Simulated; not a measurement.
# Ta2O5 (Pmmm): notebook

Aim: see how the results for Ta2O5 move with the level of theory and the settings. Levels: BLYP+D4, PBE. Tasks: relaxation of cell and atoms, single point, relaxation of the atoms.

Program: an electronic-structure code. These are calculated values, not measurements. Logs are shortened: lines on timing, memory, paths and dates and some standing lists are left out, and cuts for length are marked.

## 1. Starting point

Symmetry: Pmmm, No. 47, orthorhombic system. Conventional cell: a = 3.677 Å, b = 3.897 Å, c = 6.217 Å, α = 90.00°, β = 90.00°, γ = 90.00°. Around Ta (site symmetry mmm) lie 6 O at 1.84 to 1.98 Å. Around Ta (site symmetry mmm) lie 6 O at 1.95 to 2.16 Å. O (site symmetry mmm) has 2 Ta at 1.95 Å as nearest neighbours. Around O (site symmetry mmm) lie 2 Ta at 1.84 Å. O (site symmetry mmm) is surrounded by 2 Ta at 1.95 Å. O (site symmetry mm2) is surrounded by 3 Ta at 1.98 to 2.16 Å and 1 O at 2.25 Å.

## 2. Relaxation of cell and atoms, BLYP+D4

Input file input.yaml:

```yaml
crystal:
  lattice:
    - [3.677, 0.0, 0.0]
    - [0.0, 3.897, 0.0]
    - [0.0, 0.0, 6.217]
  atoms:
    - { symbol: Ta, position: [0.0, 0.0, 0.0] }
    - { symbol: Ta, position: [0.5, 0.0, 0.5] }
    - { symbol: O, position: [0.0, 0.5, 0.0] }
    - { symbol: O, position: [0.5, 0.0, 0.0] }
    - { symbol: O, position: [0.5, 0.5, 0.5] }
    - { symbol: O, position: [0.0, 0.0, 0.681] }
    - { symbol: O, position: [0.0, 0.0, 0.319] }
hamiltonian:
  xc: blyp
  pseudopotentials: { kind: paw }
  dispersion: d4
kpoints:
  mp_grid: { grid: [7, 7, 5] }
scf:
  occupations: { method: fermi_dirac, width: 0.05 }
output:
  forces: true
  stress: true
  eigenvalues: true
  write_density: true
  write_potential: true
  elf: true
  volumetric_format: npy
relax:
  f_tol: 0.01
  max_steps: 40
  cell: { stress_tol: 0.05 }
```

Potentials or basis: built-in PAW.

Started as:

```console
> dft run input.yaml --threads 4 --pin off --max-ram 11264MiB --backend cpu --events-out ev --progress --plain --runs-dir out
```

Output:

```text
Warning: RAYON_NUM_THREADS=4 ignored (pool sized by the plan → 4); use --threads N
Engine: dft, aarch64-unknown-linux-gnu
Pseudopotentials: kind: paw
Pseudopotential: Ta, paw, valence charge 13, recommended cutoff 420 eV (normal), Ta.paw
Pseudopotential: O, paw, valence charge 6, recommended cutoff 420 eV (normal), O.paw
Functional definition: BLYP
  parameter beta = 0.0042
  parameter a = 0.04918
  parameter b = 0.132
  parameter c = 0.2533
  parameter d = 0.349
  exchange = b88_x(beta = beta)
  correlation = lyp_c(a = a, b = b, c = c, d = d)
Crystal: 7 atoms, lattice volume = 89.085 Å³
Basis set: ecut = 420 eV, 1749 PW (Γ), exchange–correlation on 50×54×90 points (8 copies of the dense FFT grid, shifted against one another)
Bands: 35, of which v1, the nominal top of the filled ones, is band 28 counted from 1 (27 counted from 0)
Symmetry: 8 space group operations
Space group: Pmmm (ITA 47), of the structure as read, at distance tolerance 4.5e-5 Å
k-points: 48 of 245
Non-local potential: Ta, projectors of the file, l = 0: 3, l = 1: 2, l = 2: 2, l = 3: 1
Non-local potential: O, projectors of the file, l = 0: 2, l = 1: 2, l = 2: 1
PAW form: soft (Blöchl's): semilocal exchange-correlation on the pseudo side does not see the compensation charge
PAW frozen core: Ta, regenerated for the run's functional, and the local potential with it (the file was generated under x = pbe(κ = 0.804, μ = 0.2195149727645171), c = pbe(β = 0.06672455060314922))
PAW frozen core: O, regenerated for the run's functional, and the local potential with it (the file was generated under x = pbe(κ = 0.804, μ = 0.2195149727645171), c = pbe(β = 0.06672455060314922))
PAW one-centre angular grid: Ta, 590 points (default); XC on 64 Gauss nodes
PAW one-centre angular grid: O, 110 points (default); XC on 64 Gauss nodes
Initial density: superposition of atomic densities (neutral atoms: chi_scale 0, normalization atom), corrected by the library's trained network
Initial wavefunctions: pseudopotential atomic-orbital guess
Functional: x = b88, c = lyp
SCF iter   1: F=—  HF=-22767.483776 eV  |F-HF|=—  |Δ(HF+E_count)|=         —  Δρ=2.57e-2  dr2=5.02e-1  ethr=1.77e-3  ⟨swp⟩=5.8  Hψ=6982  notcnv=0  defer=12
preconditioner: auto → Resta (q_TF=auto, 2.525 Å⁻¹)  ε∞=6.1  [insulator: Δε(μ)=0.914 eV  Ē_g=10.997 eV  σ=0.050 eV  W_gap=1.00  n_scr=20 (ndim 8)  ℏωp=24.9 eV  f_vac=0.093  D(μ)=0.00/eV (n_scr^D=0)  ε∞_Penn≈6.1]
[... 110 lines left out ...]
SCF converged after 7 iterations
Free energy (F): -22767.616743 eV
Harris-Foulkes:  -22767.616743 eV  (|F-HF|=1.09e-11)
Internal energy: -22767.616035 eV  (E = F + TS)
E sigma→0 (E₀):  -22767.616389 eV
Entropy (-TS):   -0.000708 eV (-0.101 meV/atom)
Fermi energy:    8.925695 eV
--- Per-component energies (eV) ---
  E_band       = -495.248753
  E_kinetic    = 1597.913960
  E_local      = -3845.548187  (includes V_loc(G=0)·N_el)
  E_nonlocal   = 270.336876
  E_hartree    = 1374.149093
  E_xc         = -792.183759
  E_vxc        = -859.908731  (∫ρ·V_xc dr)
  E_paw        = -17652.735480  (= ΣΔE_a)
  E_vpaw       = -406.353982  (= ΣTr[D̂ρ^β])
  E_aug_tail   = 0.013034  (compensation charges beyond the density's cutoff)
  E_ewald      = -3717.998941
  E_disp       = -2.045787  (pairwise vdW)
  E_core_change = 0.483155  (= ΣΔE_core)
  E_smearing   = -0.000708  (= −TS)
  E_closure    = 0.000000  (closes the sum)
  Σ components = -22767.616743   (vs F -22767.616743, Δ=0.00e0)
--- Forces (eV/Å), atoms counted from 1 ---
  atom   1  Ta     0.00000000    -0.00000000     0.00000000
  atom   2  Ta     0.00000000     0.00000000     0.00000000
  atom   3  O      0.00000000    -0.00000000     0.00000000
  atom   4  O     -0.00000000     0.00000000     0.00000000
  atom   5  O      0.00000000     0.00000000     0.00000000
  atom   6  O     -0.00000000     0.00000000     0.00004498
  atom   7  O      0.00000000    -0.00000000    -0.00004498
  max |Σ_I F_I| component: 3.16e-30 eV/Å
--- Stress (GPa, compression-positive) ---
       -0.004190      -0.000000       0.000000
       -0.000000       0.001259       0.000000
        0.000000       0.000000       0.035603
  P = ⅓ Tr σ = 0.0109 GPa (0.109 kbar)
--- Band table (eV; the first three rows and the last of 48) ---
  k-point 0: bands = ["-61.4433", "-59.0036", "-27.9756", "-27.6906", "-27.6047", "-25.7580", "-25.6499", "-25.4260", "-10.2503", "-9.8888", "-9.5274", "-8.3193", "-8.2494", "2.1525", "3.1035", "5.0200", "5.1131", "5.1213", "5.7235", "5.8518", "6.0557", "6.3951", "6.7485", "6.8439", "7.1139", "7.7452", "7.8721", "8.0665", "9.1475", "9.6578", "9.9488", "10.8831", "11.1745", "12.0386", "13.2270"]
  k-point 1: bands = ["-61.4433", "-59.0036", "-27.9752", "-27.6906", "-27.6046", "-25.7580", "-25.6506", "-25.4260", "-10.2117", "-9.8910", "-9.4854", "-8.4541", "-8.2279", "2.4324", "3.1508", "4.9546", "5.1005", "5.1368", "5.7078", "5.7401", "6.1335", "6.3865", "6.7027", "6.7602", "6.7937", "7.5645", "7.8639", "8.0657", "9.3544", "9.6605", "10.0310", "11.0851", "11.1698", "11.9451", "13.6425"]
  k-point 2: bands = ["-61.4433", "-59.0036", "-27.9746", "-27.6906", "-27.6046", "-25.7581", "-25.6518", "-25.4260", "-10.1483", "-9.8959", "-9.3778", "-8.6830", "-8.2201", "3.0220", "3.2364", "4.8366", "5.0689", "5.1442", "5.5943", "5.6917", "5.9492", "6.2755", "6.3711", "6.6002", "6.7264", "7.4567", "7.8519", "8.0646", "9.6650", "9.6835", "10.1788", "11.1623", "11.4361", "11.7783", "14.2350"]
  k-point 47: bands = ["-61.4414", "-59.0019", "-27.9560", "-27.7836", "-27.6930", "-25.9649", "-25.6348", "-25.5226", "-9.0489", "-8.8125", "-8.6527", "-7.7628", "-6.9013", "1.5176", "1.9268", "2.4165", "3.0181", "3.3540", "3.4129", "4.1616", "4.3192", "4.7016", "5.3067", "5.5377", "5.6789", "6.6212", "7.7754", "8.6820", "9.6225", "11.9199", "12.0409", "12.7724", "14.2289", "14.4405", "15.9446"]
--- Relaxed structure (7 steps of the walk, 7 accepted, 2 SCFs on fresh bases) ---
  F+E_penalty+E_count = -22767.61674298 eV   max|allowed force component| = 4.498e-5 eV/Å   (the final SCF, on the basis selected at the relaxed cell)
  cell:  # Å, volume = 93.7787 Å³
    - [3.694717990667246, 5.549670418331065e-34, -9.163373214419238e-34]
    - [5.881714881761261e-34, 3.8866253689366634, -4.253740226988055e-34]
    - [-1.6101383702510013e-33, -6.786118293863161e-34, 6.530558233290131]
  atoms:
    - { symbol: Ta, position: [-1.4112772518921123e-33, -3.530059650990205e-36, -2.4913306199259022e-21] }
    - { symbol: Ta, position: [0.5, -3.530059650990203e-36, 0.5] }
    - { symbol: O, position: [-1.5839601533172323e-33, 0.5, -2.491330619925906e-21] }
    - { symbol: O, position: [0.5, -3.530059650990214e-36, -2.491330619925938e-21] }
    - { symbol: O, position: [0.5, 0.5, 0.5] }
    - { symbol: O, position: [3.8184479396394135e-34, 8.82514912747555e-36, 0.6800451942442279] }
    - { symbol: O, position: [1.1995683272985343e-34, 8.825149127475529e-36, 0.31995480575577206] }
```

rho_z.tsv:

```text
# z_ang	rho[e/angstrom^3]
# format = dft-planar-average/11
# lattice	3.694717991	0.000000000	-0.000000000
# lattice	0.000000000	3.886625369	-0.000000000
# lattice	-0.000000000	-0.000000000	6.530558233
# sites	7
# site	73	-0.000000000	-0.000000000	-0.000000000
# site	73	1.847358995	-0.000000000	3.265279117
# site	8	-0.000000000	1.943312684	-0.000000000
# site	8	1.847358995	0.000000000	-0.000000000
# site	8	1.847358995	1.943312684	3.265279117
# site	8	0.000000000	-0.000000000	4.441074742
# site	8	-0.000000000	-0.000000000	2.089483491
0.000000	1.609051e0
0.145124	1.512466e0
0.290247	1.252127e0
0.435371	9.090891e-1
0.580494	5.873802e-1
0.725618	3.518357e-1
[... 37 lines left out ...]
6.240311	1.252127e0
6.385435	1.512466e0
```

It took 26 s on 4 threads of Arm Neoverse V2, shared host; peak memory 0.47 GiB.

Results:

- Free energy: -22767.6167 eV
- Relaxed volume: 13.40 Å³/atom
- Relaxed cell: a = 3.695 Å, b = 3.887 Å, c = 6.531 Å, α = 90.00°, β = 90.00°, γ = 90.00°
- Space group after relaxing (to 0.05 Å): Pmmm (No. 47)
- Energy gained by relaxing: 35.9 meV/atom
- Ionic steps: 9
- Pressure after relaxing: 0.0 GPa
- Band gap on the k mesh: 0.44 eV, indirect (least direct gap 0.66 eV)

Step by step:
```csv
step,energy change (eV),largest force (eV/Å),volume (Å³)
1,0.0000,0.7921,89.09
2,-0.1991,0.6455,93.80
3,-0.2145,0.0480,93.48
4,-0.2166,0.0027,93.39
5,-0.2165,0.0006,93.43
6,-0.2505,0.0005,93.43
7,-0.2500,0.0029,93.75
8,-0.2498,0.0000,93.78
9,-0.2515,0.0000,93.78
```

Final structure:
```
CELL_PARAMETERS angstrom
3.69472 0.00000 0.00000
0.00000 3.88663 0.00000
0.00000 0.00000 6.53056
ATOMIC_POSITIONS crystal
Ta 0.00000 0.00000 0.00000
Ta 0.50000 0.00000 0.50000
O 0.00000 0.50000 0.00000
O 0.50000 0.00000 0.00000
O 0.50000 0.50000 0.50000
O 0.00000 0.00000 0.68005
O 0.00000 0.00000 0.31995
```

Caveat: odd divisions of the mesh miss points on the zone boundary, where band edges often lie, so the gap on the mesh can be too wide; the plane-wave basis is chosen anew once the cell has moved, so the energies of steps on either side of that aren't comparable; the pressure holds a Pulay correction of +0.8 GPa for the finite cutoff; spin-orbit coupling is left out, which moves the levels of the heavy elements; the PAW data sets come from PBE, with cores solved anew for the run's functional, which leaves a small shift of forces and pressure. Zero-point motion and thermal expansion aren't in these numbers.

## 3. Single point, PBE

input.yaml, as its differences from that of step 2:

```diff
@@ -14,5 +14,4 @@
 hamiltonian:
-  xc: blyp
+  xc: pbe
   pseudopotentials: { kind: paw }
-  dispersion: d4
 kpoints:
@@ -20,3 +19,3 @@
 scf:
-  occupations: { method: fermi_dirac, width: 0.05 }
+  occupations: { method: gaussian, width: 0.015 }
 output:
@@ -25,9 +24 @@
   eigenvalues: true
-  write_density: true
-  write_potential: true
-  elf: true
-  volumetric_format: npy
-relax:
-  f_tol: 0.01
-  max_steps: 40
-  cell: { stress_tol: 0.05 }
```

Potentials or basis: built-in PAW.

Started as:

```console
> dft run input.yaml --threads 4 --pin off --max-ram 11264MiB --backend cpu --events-out ev --progress --plain --runs-dir out
```

Output:

```text
Warning: RAYON_NUM_THREADS=4 ignored (pool sized by the plan → 4); use --threads N
[... 4 set-up lines as earlier in the session ...]
Functional definition: PBE
  parameter kappa = 0.804
  parameter beta = 0.06672455060314922
  exchange = pbe_x(kappa = kappa, mu = beta*pi^2/3)
  correlation = pbe_c(beta = beta)
Crystal: 7 atoms, lattice volume = 89.085 Å³
Basis set: ecut = 420 eV, 1749 PW (Γ), exchange–correlation on 50×54×90 points (8 copies of the dense FFT grid, shifted against one another)
Bands: 35, of which v1, the nominal top of the filled ones, is band 28 counted from 1 (27 counted from 0)
[... 2 set-up lines as earlier in the session ...]
k-points: 48 of 245
[... 32 lines left out ...]
  E_hartree    = 1336.611756
  E_xc         = -803.217953
  E_vxc        = -875.118927  (∫ρ·V_xc dr)
  E_paw        = -17584.744808  (= ΣΔE_a)
  E_vpaw       = -405.618872  (= ΣTr[D̂ρ^β])
  E_aug_tail   = 0.012632  (compensation charges beyond the density's cutoff)
  E_ewald      = -3788.469389
  E_smearing   = -0.000000  (= −TS)
  E_closure    = 0.000000  (closes the sum)
  Σ components = -22706.735245   (vs F -22706.735245, Δ=0.00e0)
--- Forces (eV/Å), atoms counted from 1 ---
  atom   1  Ta    -0.00000000     0.00000000     0.00000000
  atom   2  Ta     0.00000000     0.00000000    -0.00000000
  atom   3  O     -0.00000000     0.00000000     0.00000000
  atom   4  O      0.00000000     0.00000000    -0.00000000
  atom   5  O      0.00000000     0.00000000    -0.00000000
  atom   6  O     -0.00000000     0.00000000    -0.85478231
  atom   7  O      0.00000000     0.00000000     0.85478231
  max |Σ_I F_I| component: 1.10e-28 eV/Å
--- Stress (GPa, compression-positive) ---
        9.189184       0.000000       0.000000
        0.000000      -0.844494      -0.000000
        0.000000      -0.000000      17.318767
  P = ⅓ Tr σ = 8.5545 GPa (85.545 kbar)
--- Band table (eV; the first three rows and the last of 48) ---
  k-point 0: bands = ["-60.9268", "-58.2234", "-27.5084", "-27.2124", "-27.1147", "-25.1274", "-25.0471", "-24.7002", "-10.2188", "-9.6244", "-9.4492", "-8.0509", "-7.7231", "1.9263", "3.0185", "5.1636", "5.3322", "5.3710", "5.7320", "6.3227", "6.4165", "6.8184", "6.9985", "7.3196", "7.6710", "8.3473", "8.4283", "8.6183", "9.6124", "10.0317", "10.3883", "11.4708", "11.6760", "12.9542"]
  k-point 1: bands = ["-60.9268", "-58.2234", "-27.5076", "-27.2124", "-27.1147", "-25.1275", "-25.0489", "-24.7002", "-10.1171", "-9.6411", "-9.4143", "-8.2459", "-7.7139", "2.3035", "3.0913", "5.0524", "5.2690", "5.3743", "5.7849", "6.1935", "6.4535", "6.8006", "6.9753", "7.2299", "7.2749", "8.1381", "8.4188", "8.6168", "9.9218", "10.0372", "10.4813", "11.6667", "11.7296", "12.8283"]
  k-point 2: bands = ["-60.9268", "-58.2234", "-27.5062", "-27.2124", "-27.1146", "-25.1276", "-25.0519", "-24.7003", "-9.9035", "-9.6972", "-9.2972", "-8.6283", "-7.7080", "3.1105", "3.2294", "4.8484", "5.1909", "5.3722", "5.8445", "5.9956", "6.2158", "6.5186", "6.7722", "6.9338", "7.2199", "8.0095", "8.4047", "8.6146", "10.0462", "10.4154", "10.6489", "11.6515", "12.1850", "12.6074"]
  k-point 47: bands = ["-60.9247", "-58.2216", "-27.4854", "-27.3043", "-27.2242", "-25.3618", "-25.0307", "-24.7970", "-9.1105", "-8.6937", "-8.2818", "-7.4694", "-6.3761", "1.9264", "2.2125", "2.2378", "3.1391", "3.6913", "3.9386", "4.2543", "4.7810", "4.9386", "5.6286", "5.9325", "5.9987", "6.8796", "8.2932", "9.1733", "10.1810", "12.4366", "12.5395", "13.2486", "14.7514", "15.2140"]
```

Run time: 2.5 s. Hardware: 4 threads of Arm Neoverse V2, shared host; peak memory 0.44 GiB.

What came out:

```yaml
Free_energy: -22706.7352 eV
Pressure: 8.6 GPa
Largest_force: 0.855 eV/Å
Band_gap_on_the_k_mesh: 0.35 eV, indirect (least direct gap 0.53 eV)
```

Forces on the atoms (eV/Å):
```
Ta   0.000  0.000  0.000
Ta   0.000  0.000  0.000
O    0.000  0.000  0.000
O    0.000  0.000  0.000
O    0.000  0.000  0.000
O    0.000  0.000 -0.855
O    0.000  0.000  0.855
```

Stress tensor (GPa, compression positive):
```
 9.19  0.00  0.00
 0.00 -0.84  0.00
 0.00  0.00 17.32
```

Caveat: odd divisions of the mesh miss points on the zone boundary, where band edges often lie, so the gap on the mesh can be too wide; the pressure holds a Pulay correction of +0.7 GPa for the finite cutoff; spin-orbit coupling is left out, which moves the levels of the heavy elements.

## 4. Relaxation of the atoms, PBE (strained by +1 %)

input.yaml, as its differences from that of step 3:

```diff
@@ -2,4 +2,4 @@
   lattice:
-    - [3.677, 0.0, 0.0]
-    - [0.0, 3.897, 0.0]
+    - [3.71377, 0.0, 0.0]
+    - [0.0, 3.93597, 0.0]
     - [0.0, 0.0, 6.217]
@@ -17,5 +17,5 @@
 kpoints:
-  mp_grid: { grid: [7, 7, 5] }
+  mp_grid: { grid: [5, 5, 4] }
 scf:
-  occupations: { method: gaussian, width: 0.015 }
+  occupations: { method: fermi_dirac, width: 0.05 }
 output:
@@ -24 +24,8 @@
   eigenvalues: true
+  write_density: true
+  write_potential: true
+  elf: true
+  volumetric_format: npy
+relax:
+  f_tol: 0.01
+  max_steps: 40
```

Started as:

```console
> dft run input.yaml --threads 4 --pin off --max-ram 11264MiB --backend cpu --events-out ev --progress --plain --runs-dir out
```

Wall time 3.9 s (4 threads of Intel Xeon 6975P-C (Granite Rapids), shared host); peak memory 0.48 GiB.

The run converged. Its results:

```
Free energy               : -22706.7488 eV
Energy gained by relaxing : 2.4 meV/atom
Ionic steps               : 4
Pressure after relaxing   : 2.6 GPa
Band gap on the k mesh    : 0.51 eV, indirect (least direct gap 0.62 eV)
```

Stress tensor (GPa, compression positive):
```
 2.17  0.00  0.00
 0.00 -8.65  0.00
 0.00  0.00 14.20
```

The path:
```csv
step,energy change (eV),largest force (eV/Å)
1,0.0000,0.8620
2,-0.0155,0.2302
3,-0.0167,0.0019
4,-0.0167,0.0019
```

Final structure:
```cif
data_structure
_symmetry_space_group_name_H-M 'P 1'
_symmetry_Int_Tables_number 1
_cell_length_a 3.7138
_cell_length_b 3.9360
_cell_length_c 6.2170
_cell_angle_alpha 90.000
_cell_angle_beta 90.000
_cell_angle_gamma 90.000
_cell_volume 90.88
loop_
_atom_site_label
_atom_site_type_symbol
_atom_site_fract_x
_atom_site_fract_y
_atom_site_fract_z
_atom_site_occupancy
Ta1 Ta 0.00000 0.00000 0.00000 1
Ta2 Ta 0.50000 0.00000 0.50000 1
O1 O 0.00000 0.50000 0.00000 1
O2 O 0.50000 0.00000 0.00000 1
O3 O 0.50000 0.50000 0.50000 1
O4 O 0.00000 0.00000 0.67789 1
O5 O 0.00000 0.00000 0.32211 1
```

Levels at points of the mesh, in eV from the valence-band top:
```csv
k point,band 25,band 26,band 27,band 28,band 29,band 30,band 31,band 32
"(0.00, 0.00, 0.00)",-1.30,-0.71,-0.63,-0.46,0.55,0.96,1.31,2.33
"(0.00, 0.00, -0.50)",-2.01,-1.03,-0.74,-0.46,0.98,1.44,1.59,2.48
```

Caveat: odd divisions of the mesh miss points on the zone boundary, where band edges often lie, so the gap on the mesh can be too wide; the pressure holds a Pulay correction of +0.7 GPa for the finite cutoff; spin-orbit coupling is left out, which moves the levels of the heavy elements; the thresholds are loose for stress. A k mesh can miss the band edges.

## 5. Summary

| task | level | cell | k mesh | smearing | gap on the mesh (eV) | pressure (GPa) |
| --- | --- | --- | --- | --- | --- | --- |
| relaxation of cell and atoms | BLYP+D4 | relaxed | 7 × 7 × 5 | fermi-dirac 0.05 eV | 0.44 | 0.0 |
| single point | PBE | as given | 7 × 7 × 5 | gaussian 0.015 eV | 0.35 | 8.6 |
| relaxation of the atoms | PBE | atoms relaxed from: strained by +1 % | 5 × 5 × 4 | fermi-dirac 0.05 eV | 0.51 | 2.6 |

Alike in all rows: potentials or basis built-in PAW; no spin polarisation; cutoff (eV) 420.

Caveats: odd divisions of the mesh miss points on the zone boundary, where band edges often lie, so the gap on the mesh can be too wide; spin-orbit coupling is left out, which moves the levels of the heavy elements; the plane-wave basis is chosen anew once the cell has moved, so the energies of steps on either side of that aren't comparable (some runs); the PAW data sets come from PBE, with cores solved anew for the run's functional, which leaves a small shift of forces and pressure (some runs); the thresholds are loose for stress (some runs).

Total energies depend on the potentials used, so only differences within one code and one set of settings carry meaning.
